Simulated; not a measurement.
This is a relaxation of cell and atoms with a PAW code on ZrS3 (P2_1/m) from a database structure; the level of theory is PBE-D3(BJ). The input holds the cell as the database lists it.

```yaml
crystal:
  lattice:
    - [5.1784842734, 0.0, 0.0]
    - [0.0, 3.65162466, 0.0]
    - [-1.1882176588, 0.0, 9.120816197]
  atoms:
    - { symbol: Zr, position: [0.28475845, 0.75, 0.65178673] }
    - { symbol: Zr, position: [0.71524155, 0.25, 0.34821327] }
    - { symbol: S, position: [0.87426438, 0.75, 0.17590559] }
    - { symbol: S, position: [0.12573562, 0.25, 0.82409441] }
    - { symbol: S, position: [0.23786358, 0.25, 0.44720625] }
    - { symbol: S, position: [0.76213642, 0.75, 0.55279375] }
    - { symbol: S, position: [0.52338434, 0.25, 0.82381262] }
    - { symbol: S, position: [0.47661566, 0.75, 0.17618738] }
kpoints:
  mp_grid: { grid: [4, 6, 4] }
hamiltonian:
  xc: pbe
  dispersion: d3bj
scf:
  occupations: { method: fermi_dirac, width: 0.02 }
relax:
  f_tol: 0.005
  cell: {}
```

The trajectory has 7 recorded frames, each with positions in Å and forces in eV/Å. The last, and any step after a large change of cell, is solved on a basis re-selected at its cell; pressure is positive in compression.

Step 1: energy 0.0 meV/atom from step 1, largest force component 0.376 eV/Å, pressure -1.72 GPa
```xyz
8
Lattice="5.1785 0.0000 0.0000 0.0000 3.6516 0.0000 -1.1882 0.0000 9.1208" Properties=species:S:1:pos:R:3:forces:R:3 pbc="T T T"
Zr    0.7002    2.7387    5.9448   -0.0014    0.0000   -0.0732
Zr    3.2901    0.9129    3.1760    0.0014    0.0000    0.0732
S     4.3184    2.7387    1.6044    0.3751    0.0000    0.0317
S    -0.3281    0.9129    7.5164   -0.3751    0.0000   -0.0317
S     0.7004    0.9129    4.0789    0.0006    0.0000   -0.0638
S     3.2899    2.7387    5.0419   -0.0006    0.0000    0.0638
S     1.7315    0.9129    7.5138    0.3757    0.0000   -0.0434
S     2.2588    2.7387    1.6070   -0.3757    0.0000    0.0434
```

Step 2 (rejected): energy +0.9 meV/atom from step 1, largest force component 0.309 eV/Å, pressure +2.35 GPa
```xyz
8
Lattice="5.0425 0.0000 0.0049 0.0000 3.5225 0.0000 -1.1484 0.0000 8.7531" Properties=species:S:1:pos:R:3:forces:R:3 pbc="T T T"
Zr    0.6856    2.6419    5.7416    0.0010    0.0000    0.3092
Zr    3.2085    0.8806    3.0164   -0.0010    0.0000   -0.3092
S     4.2442    2.6419    1.4131    0.0166    0.0000    0.0668
S    -0.3502    0.8806    7.3449   -0.0166    0.0000   -0.0668
S     0.6863    0.8806    3.8437   -0.0008    0.0000    0.2100
S     3.2078    2.6419    4.9143    0.0008    0.0000   -0.2100
S     1.7280    0.8806    7.3398    0.0060    0.0000   -0.1763
S     2.1661    2.6419    1.4182   -0.0060    0.0000    0.1763
```

Step 3: energy -8.4 meV/atom from step 1, largest force component 0.120 eV/Å, pressure -0.15 GPa
```xyz
8
Lattice="5.1099 0.0000 0.0069 0.0000 3.6090 0.0000 -1.1604 0.0000 8.9450" Properties=species:S:1:pos:R:3:forces:R:3 pbc="T T T"
Zr    0.6962    2.7067    5.8455   -0.0029    0.0000    0.0844
Zr    3.2533    0.9022    3.1064    0.0029    0.0000   -0.0844
S     4.2872    2.7067    1.5318    0.1198    0.0000   -0.0194
S    -0.3376    0.9022    7.4200   -0.1198    0.0000    0.0194
S     0.6969    0.9022    3.9739    0.0018    0.0000    0.0229
S     3.2526    2.7067    4.9779   -0.0018    0.0000   -0.0229
S     1.7370    0.9022    7.4123    0.1164    0.0000   -0.0093
S     2.2125    2.7067    1.5396   -0.1164    0.0000    0.0093
```

Step 4: energy -9.3 meV/atom from step 1, largest force component 0.080 eV/Å, pressure 0.00 GPa
```xyz
8
Lattice="5.0941 0.0000 0.0242 0.0000 3.6095 0.0000 -1.1262 0.0000 8.8245" Properties=species:S:1:pos:R:3:forces:R:3 pbc="T T T"
Zr    0.7030    2.7071    5.8031    0.0005    0.0000   -0.0802
Zr    3.2649    0.9024    3.0455   -0.0005    0.0000    0.0802
S     4.2967    2.7071    1.4742   -0.0240    0.0000   -0.0241
S    -0.3288    0.9024    7.3745    0.0240    0.0000    0.0241
S     0.7113    0.9024    3.9287   -0.0006    0.0000   -0.0321
S     3.2566    2.7071    4.9199    0.0006    0.0000    0.0321
S     1.7566    0.9024    7.3441   -0.0210    0.0000    0.0156
S     2.2112    2.7071    1.5045    0.0210    0.0000   -0.0156
```

Step 5: energy -9.4 meV/atom from step 1, largest force component 0.014 eV/Å, pressure -0.05 GPa
```xyz
8
Lattice="5.0953 0.0000 0.0227 0.0000 3.6110 0.0000 -1.1292 0.0000 8.8189" Properties=species:S:1:pos:R:3:forces:R:3 pbc="T T T"
Zr    0.7026    2.7083    5.7931   -0.0034    0.0000    0.0144
Zr    3.2635    0.9028    3.0484    0.0034    0.0000   -0.0144
S     4.2915    2.7083    1.4678   -0.0089    0.0000    0.0107
S    -0.3255    0.9028    7.3737    0.0089    0.0000   -0.0107
S     0.7094    0.9028    3.9199    0.0014    0.0000    0.0077
S     3.2567    2.7083    4.9216   -0.0014    0.0000   -0.0077
S     1.7574    0.9028    7.3370   -0.0056    0.0000   -0.0062
S     2.2087    2.7083    1.5045    0.0056    0.0000    0.0062
```

Step 6: energy -9.4 meV/atom from step 1, largest force component 0.001 eV/Å, pressure 0.00 GPa
```xyz
8
Lattice="5.0935 0.0000 0.0221 0.0000 3.6106 0.0000 -1.1298 0.0000 8.8222" Properties=species:S:1:pos:R:3:forces:R:3 pbc="T T T"
Zr    0.7018    2.7080    5.7956   -0.0007    0.0000    0.0007
Zr    3.2618    0.9027    3.0487    0.0007    0.0000   -0.0007
S     4.2898    2.7080    1.4697    0.0000    0.0000    0.0006
S    -0.3261    0.9027    7.3745    0.0000    0.0000   -0.0006
S     0.7089    0.9027    3.9225   -0.0009    0.0000   -0.0005
S     3.2547    2.7080    4.9217    0.0009    0.0000    0.0005
S     1.7565    0.9027    7.3391    0.0005    0.0000   -0.0006
S     2.2071    2.7080    1.5052   -0.0005    0.0000    0.0006
```

Step 7: energy -9.3 meV/atom from step 1, largest force component 0.001 eV/Å, pressure 0.00 GPa
```xyz
8
Lattice="5.0935 0.0000 0.0221 0.0000 3.6106 0.0000 -1.1298 0.0000 8.8222" Properties=species:S:1:pos:R:3:forces:R:3 pbc="T T T"
Zr    0.7018    2.7080    5.7956   -0.0007    0.0000    0.0006
Zr    3.2618    0.9027    3.0487    0.0007    0.0000   -0.0006
S     4.2898    2.7080    1.4697    0.0001    0.0000    0.0005
S    -0.3261    0.9027    7.3745   -0.0001    0.0000   -0.0005
S     0.7089    0.9027    3.9225   -0.0009    0.0000   -0.0006
S     3.2547    2.7080    4.9217    0.0009    0.0000    0.0006
S     1.7565    0.9027    7.3391    0.0007    0.0000   -0.0004
S     2.2071    2.7080    1.5052   -0.0007    0.0000    0.0004
```

In 6 steps the volume changed by -5.9 %; between the first SCF and the last, each on a basis chosen for its cell, the energy fell by 9.3 meV an atom. At the end: space group P2_1/m (No. 11), monoclinic; a = 5.094 Å, b = 3.611 Å, c = 8.894 Å, β = 97.0° in the conventional setting, 20.29 Å³ an atom. Around Zr lie 8 S at 2.60–2.70 Å; around S lie 1 S at 2.08 Å and 2 Zr at 2.61 Å; around S lie 4 Zr at 2.60–2.70 Å; around S lie 1 S at 2.08 Å and 2 Zr at 2.60 Å.

Command: `dft run input.yaml --threads 2 --pin off --max-ram 29491MiB --backend cpu --events-out ev --progress --plain --runs-dir out`.

Question: It ran on 2 threads of AMD EPYC 7R13 Processor (Zen 3), with other jobs on the host. About how long did it take, and what peak of host memory did it reach?

Answer: About 34 s, with a peak of 0.7 GiB.

Spin-unpolarised throughout; all numbers are computed.
